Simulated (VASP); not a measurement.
# SnS2 (P-3m1) in VASP: single point with HSE06

Aim: the single point of SnS2 with HSE06.

Program: VASP 6.6.1. These are calculated values, not measurements. Logs are shortened: lines on timing, memory, paths and dates and some standing lists are left out, and cuts for length are marked.

### Step 1. The cell of the first run

It takes space group P-3m1 (No. 164, trigonal). Conventional cell: a = 3.639 Å, b = 3.639 Å, c = 5.868 Å, α = 90.00°, β = 90.00°, γ = 120.00°. Within 3.4 Å of Sn (site symmetry -3m) lie 6 S at 2.56 Å. Within 3.4 Å of S (site symmetry 3m) lie 3 Sn at 2.56 Å.

### Step 2. Single point, HSE06

POSCAR reads:

```
SnS2
1.0
    3.6390000000      0.0000000000      0.0000000000
   -1.8195000000      3.1514664444      0.0000000000
    0.0000000000      0.0000000000      5.8680000000
Sn S
1 2
Direct
    0.0000000000      0.0000000000      0.0000000000
    0.6666666667      0.3333333333      0.7500000000
    0.3333333333      0.6666666667      0.2500000000
```

INCAR.step1 reads:

```
ALGO     = Normal         # electronic algorithm
EDIFF    = 1E-5           # SCF threshold, eV
ENCUT    = 400            # plane-wave cutoff, eV
GGA      = PE             # functional
GGA_COMPAT= F            
ISIF     = 2              # what is computed and relaxed
ISMEAR   = -1             # smearing method
LASPH    = T              # aspherical terms in the spheres
LREAL    = F              # projectors in reciprocal space
LUSENCCL = F            
LWAVE    = T              # write WAVECAR
NBANDS   = 20             # bands
NELM     = 120            # most SCF steps
PREC     = Accurate       # precision mode
SIGMA    = 0.02           # smearing width, eV
```

INCAR.step2 reads:

```
ALGO     = Normal         # electronic algorithm
EDIFF    = 1E-6           # SCF threshold, eV
ENCUT    = 400            # plane-wave cutoff, eV
GGA      = PE             # functional
GGA_COMPAT= F            
HFSCREEN = 0.2079         # screening, 1/A
ISIF     = 2              # what is computed and relaxed
ISMEAR   = -1             # smearing method
ISTART   = 1            
LASPH    = T              # aspherical terms in the spheres
LCHARG   = T              # write CHGCAR
LELF     = T              # ELF
LHFCALC  = T              # exact exchange
LREAL    = F              # projectors in reciprocal space
LUSENCCL = F            
LVHAR    = T            
LWAVE    = F              # write WAVECAR
NBANDS   = 20             # bands
NELM     = 120            # most SCF steps
PREC     = Accurate       # precision mode
PRECFOCK = Normal       
SIGMA    = 0.02           # smearing width, eV
```

KPOINTS reads:

```
k-points
0
Gamma
  6 6 4
```

Potentials or basis: VASP PAW PBE potentials, release 64 (Sn_d, S).

The run is started by

```console
> cat potpaw_PBE.64/Sn_d/POTCAR potpaw_PBE.64/S/POTCAR > POTCAR
> cp INCAR.step1 INCAR
> mpirun -np 1 vasp_std > vasp.out
> cp INCAR.step2 INCAR
> mpirun -np 1 vasp_std > vasp.out
```

OUTCAR:

```text
EDIFF = 1E-6
   ENCUT = 400
   GGA = PE
   HFSCREEN = 0.2079
   ISIF = 2
   ISMEAR = -1
   ISTART = 1
   LASPH = T
   LHFCALC = T
   LREAL = F
   NELM = 120
   PREC = Accurate
   PRECFOCK = Normal

 ion  position               nearest neighbor table
   1  0.000  0.000  0.000-   2 2.56   3 2.56   2 2.56   3 2.56   2 2.56   3 2.56
   2  0.667  0.333  0.750-   1 2.56   1 2.56   1 2.56
   3  0.333  0.667  0.250-   1 2.56   1 2.56   1 2.56

  LATTYP: Found a hexagonal cell.
 ALAT       =     3.6390000000
 C/A-ratio  =     1.6125309151

  Lattice vectors:

 A1 = (   3.6390000000,   0.0000000000,   0.0000000000)
 A2 = (  -1.8195000000,   3.1514664444,   0.0000000000)
 A3 = (   0.0000000000,   0.0000000000,   5.8680000000)

Analysis of symmetry for initial positions (statically):
=====================================================================
 Subroutine PRICEL returns:
 Original cell was already a primitive cell.

 Routine SETGRP: Setting up the symmetry group for a
 hexagonal supercell.

 Subroutine GETGRP returns: Found 12 space group operations
 (whereof 12 operations were pure point group operations)
 out of a pool of 24 trial point group operations.

The static configuration has the point symmetry D_3d.

Analysis of symmetry for dynamics (positions and initial velocities):
=====================================================================
 Subroutine PRICEL returns:
 Original cell was already a primitive cell.

 Routine SETGRP: Setting up the symmetry group for a
 hexagonal supercell.

 Subroutine GETGRP returns: Found 12 space group operations
 (whereof 12 operations were pure point group operations)
 out of a pool of 24 trial point group operations.

The dynamic configuration has the point symmetry D_3d.

 Subroutine INISYM returns: Found 12 space group operations
 (whereof 12 operations are pure point group operations),
 and found     1 'primitive' translations

----------------------------------------------------------------------------------------

                                     Primitive cell

  volume of cell :      67.2953

  direct lattice vectors                    reciprocal lattice vectors
     3.639000000  0.000000000  0.000000000     0.274800769  0.158656298 -0.000000000
    -1.819500000  3.151466444  0.000000000     0.000000000  0.317312596  0.000000000
     0.000000000  0.000000000  5.868000000     0.000000000 -0.000000000  0.170415815

  length of vectors
     3.639000000  3.639000000  5.868000000     0.317312596  0.317312596  0.170415815

  position of ions in fractional coordinates (direct lattice)
     0.000000000  0.000000000  0.000000000
     0.666666667  0.333333333  0.750000000
     0.333333333  0.666666667  0.250000000

  ion indices of the primitive-cell ions
   primitive index   ion index
                 1           1
                 2           2
                 3           3

----------------------------------------------------------------------------------------

 KPOINTS: k-points

Automatic generation of k-mesh.
 Grid dimensions read from file:
 generate k-points for:    6    6    4

 Generating k-lattice:

  Cartesian coordinates                     Fractional coordinates (reciprocal lattice)
     0.045800128  0.026442716 -0.000000000     0.166666667  0.000000000  0.000000000
     0.000000000  0.052885433  0.000000000     0.000000000  0.166666667  0.000000000
     0.000000000 -0.000000000  0.042603954     0.000000000  0.000000000  0.250000000

  Length of vectors
     0.052885433  0.052885433  0.042603954

  Shift w.r.t. Gamma in fractional coordinates (k-lattice)
     0.000000000  0.000000000  0.000000000

 Subroutine IBZKPT returns following result:
 ===========================================

 Found     24 irreducible k-points:

 Following reciprocal coordinates:
            Coordinates               Weight
  0.000000  0.000000  0.000000      1.000000
  0.166667  0.000000  0.000000      6.000000
  0.333333  0.000000  0.000000      6.000000
  0.500000  0.000000  0.000000      3.000000
  0.166667  0.166667  0.000000      6.000000
  0.333333  0.166667  0.000000     12.000000
[... 16 lines left out ...]
  0.333333  0.166667  0.500000     12.000000
  0.333333  0.333333  0.500000      2.000000
   k-points           NKPTS =     24   k-points in BZ     NKDIM =    144   number of bands    NBANDS=     20
   number of dos      NEDOS =    301   number of ions     NIONS =      3
   total plane-waves  NPLWV =  23040
   dimension x,y,z NGX =    24 NGY =   24 NGZ =   40
   dimension x,y,z NGXF=    48 NGYF=   48 NGZF=   80
   ions per type =               1   2
   NGX,Y,Z   is equivalent  to a cutoff of  10.96, 10.96, 11.33 a.u.
   NGXF,Y,Z  is equivalent  to a cutoff of  21.93, 21.93, 22.66 a.u.
 SYSTEM =  unknown system
   PREC   = accura    normal or accurate (medium, high low for compatibility)
   ISTART =      1    job   : 0-new  1-cont  2-samecut
   ICHARG =      0    charge: 1-file 2-atom 10-const
   ISPIN  =      1    spin polarized calculation?
   LNONCOLLINEAR =      F non collinear calculations
   LSORBIT =      F    spin-orbit coupling
   LASPH  =      T    aspherical Exc in radial PAW
   ENCUT  =  400.0 eV  29.40 Ry    5.42 a.u.   5.93  5.93  9.57*2*pi/ulx,y,z
   NELM   =    120;   NELMIN=  2; NELMDL=  0     # of ELM steps
   EDIFF  = 0.1E-05   stopping-criterion for ELM
   LREAL  =      F    real-space projection
   EDIFFG = 0.1E-04   stopping-criterion for IOM
   NSW    =      0    number of steps for IOM
   IBRION =     -1    ionic relax: 0-MD 1-quasi-New 2-CG
   NFREE  =      0    steps in history (QN), initial steepest desc. (CG)
   ISIF   =      2    stress and relaxation
   ISYM   =      3    0-nonsym 1-usesym 2-fastsym
   POTIM  = 0.5000    time-step for ionic-motion
   TEBEG  =    0.0;   TEEND  =   0.0 temperature during run
   PSTRESS=    0.0 pullay stress
   NELECT =      26.0000    total number of electrons
   NUPDOWN=      -1.0000    fix difference up-down
   EMIN   =  10.00;   EMAX   =-10.00  energy-range for DOS
   EFERMI =   0.00;   METHOD = LEGACY
   ISMEAR =    -1;   SIGMA  =   0.02  broadening in eV -4-tet -1-fermi 0-gaus
   EFERMI_NEDOS =   21; number of points for ismear=-14 and -15
   IALGO  =     38    algorithm
   IMIX   =      1    mixing-type and parameters
     AMIX     =   0.40;   BMIX     =  1.00
     AMIX_MAG =   1.60;   BMIX_MAG =  1.00
  volume/ion in A,a.u.               =      22.43       151.38
  Fermi-wavevector in a.u.,A,eV,Ry     =   1.192352  2.253218 19.343434  1.421702
  Thomas-Fermi vector in A             =   2.328392
   LORBIT       =      0    0 simple, 1 ext, 2 COOP (PROOUT), +10 PAW based schemes
   GGA     = PE    functional components
   LHFCALC =     T    Hartree Fock is set to
   PRECFOCK=normal    Normal, Fast or Accurate (Low or Medium for compatibility)
   ENCUT4O =  -1.0   cutoff for four orbital integrals eV
   NKREDX  =     1    reduce k-point grid by
   NKREDY  =     1    reduce k-point grid by
   NKREDZ  =     1    reduce k-point grid by
   AEXX    =    0.2500 exact exchange contribution
   HFSCREEN=    0.2079 screening length (either q_TF or 0.3 A-1)
   HFSCREENC=   0.2079 screening length for correlation (either q_TF or 0.3 A-1)
   ENCUTFOCK=  -1.0 apply spherical cutoff to Coloumb kernel
   IVDW    =     0    specifies the selected vdW correction
   LEPSILON=     F    determine dielectric tensor
   LRPA    =     F    only Hartree local field effects (RPA)
 non-spin polarized calculation
  energy-cutoff  :      400.00
  volume of cell :       67.30
 maximum number of plane-waves:      1248
  NGX = 18; NGY = 18; NGZ = 30

 number of electron      25.9999997 magnetization

 Free energy of the ion-electron system (eV)
  ---------------------------------------------------
  ext. energy  EPLUGINS =         0.00000000
  ---------------------------------------------------
  free energy    TOTEN  =       -16.17283219 eV

  energy without entropy =      -16.17283219  energy(sigma->0) =      -16.17283219

 E-fermi :   4.6015     XC(G=0):  -8.0183

 val. band max:        4.1452727498   @ k =   0.0000   0.0000   0.0000
 cond. band min:       6.5051816456   @ k =   0.5000   0.0000   0.2500
 fundamental gap:      2.3599088958
 Fermi energy:         4.6015236604

 k-point     1 :       0.0000    0.0000    0.0000
  band No.  band energies     occupation
      1     -18.7151      2.00000
      2     -18.7151      2.00000
      3     -18.6496      2.00000
      4     -18.6233      2.00000
      5     -18.6233      2.00000
      6     -11.0518      2.00000
[... 12 lines left out ...]
     19      14.9086      0.00000
     20      14.9086      0.00000

 k-point     2 :       0.1667    0.0000    0.0000
  band No.  band energies     occupation
      1     -18.7365      2.00000
      2     -18.7023      2.00000
      3     -18.6397      2.00000
      4     -18.6292      2.00000
      5     -18.6189      2.00000
      6     -10.7136      2.00000
[... 12 lines left out ...]
     19      14.3038      0.00000
     20      15.1984      0.00000

 k-point     3 :       0.3333    0.0000    0.0000
  band No.  band energies     occupation
      1     -18.7836      2.00000
      2     -18.6875      2.00000
      3     -18.6527      2.00000
      4     -18.6038      2.00000
      5     -18.5989      2.00000
      6      -9.7930      2.00000
[... 12 lines left out ...]
     19      14.7826      0.00000
     20      15.8732      0.00000

 k-point     4 :       0.5000    0.0000    0.0000
  band No.  band energies     occupation
      1     -18.8078      2.00000
      2     -18.6851      2.00000
      3     -18.6606      2.00000
      4     -18.5890      2.00000
      5     -18.5837      2.00000
      6      -8.9617      2.00000
[... 429 lines left out ...]
 k-point    23 :       0.3333    0.1667    0.5000
  band No.  band energies     occupation
      1     -18.7847      2.00000
      2     -18.7046      2.00000
      3     -18.6462      2.00000
      4     -18.6050      2.00000
      5     -18.5871      2.00000
      6      -8.9320      2.00000
[... 12 lines left out ...]
     19      14.5827      0.00000
     20      15.6891      0.00000

 k-point    24 :       0.3333    0.3333    0.5000
  band No.  band energies     occupation
      1     -18.7480      2.00000
      2     -18.7480      2.00000
      3     -18.6188      2.00000
      4     -18.6188      2.00000
      5     -18.5952      2.00000
      6      -8.3177      2.00000
[... 12 lines left out ...]
     19      14.9986      0.00000
     20      15.0471      0.00000

------------------------ aborting loop because EDIFF is reached ----------------------------------------

  FORCE on cell =-STRESS in cart. coord.  units (eV):
  Direction    XX          YY          ZZ          XY          YZ          ZX
  --------------------------------------------------------------------------------------
  -------------------------------------------------------------------------------------
  Total        0.4288085      0.4288085      0.2234540     -0.0000000      0.0000000      0.0000000
  in kB       10.2091383     10.2091383      5.3200278     -0.0000000      0.0000000      0.0000000
  external PRESSURE =       8.5794348 kB  Pullay stress =       0.0000000 kB

 VOLUME and BASIS-vectors are now :
 -----------------------------------------------------------------------------
  energy-cutoff  :      400.00
  volume of cell :       67.30
      direct lattice vectors                 reciprocal lattice vectors
     3.639000000  0.000000000  0.000000000     0.274800769  0.158656298 -0.000000000
    -1.819500000  3.151466444  0.000000000     0.000000000  0.317312596  0.000000000
     0.000000000  0.000000000  5.868000000     0.000000000 -0.000000000  0.170415815

 POSITION                                       TOTAL-FORCE (eV/Angst)
 -----------------------------------------------------------------------------------
      0.00000      0.00000      0.00000        -0.000000      0.000000      0.000000
      1.81950      1.05049      4.40100        -0.000000      0.000000      0.251401
     -0.00000      2.10098      1.46700         0.000000      0.000000     -0.251401
 -----------------------------------------------------------------------------------
    total drift:                                0.000000      0.000000      0.000001

  FREE ENERGIE OF THE ION-ELECTRON SYSTEM (eV)
  ---------------------------------------------------
  free  energy   TOTEN  =       -16.1728321860 eV

  energy  without entropy=      -16.1728321860  energy(sigma->0) =      -16.17283219
```

It took 6.8 min on 1 × NVIDIA H100 80GB with 1 thread of AMD EPYC 7R13 (Zen 3), shared host; peak memory 1.2 GiB.

Results:

- Free energy: -16.1728 eV
- Pressure: 0.9 GPa
- Largest force: 0.251 eV/Å
- Band gap on the k mesh: 2.36 eV (least direct gap 2.80 eV)

Forces in eV/Å, atoms in the order of the input:
```
Sn   0.000  0.000  0.000
S    0.000  0.000  0.251
S    0.000  0.000 -0.251
```

Stress tensor (GPa, compression positive):
```
1.02 0.00 0.00
0.00 1.02 0.00
0.00 0.00 0.53
```

Caveat: the PAW data sets were made with another functional, which shifts forces and pressure a little; spin-orbit coupling is left out, which moves the levels of the heavy elements; this functional lacks dispersion, which binds layers or chains, so the pressure and a relaxed spacing across them are unreliable. A k mesh can miss the band edges.
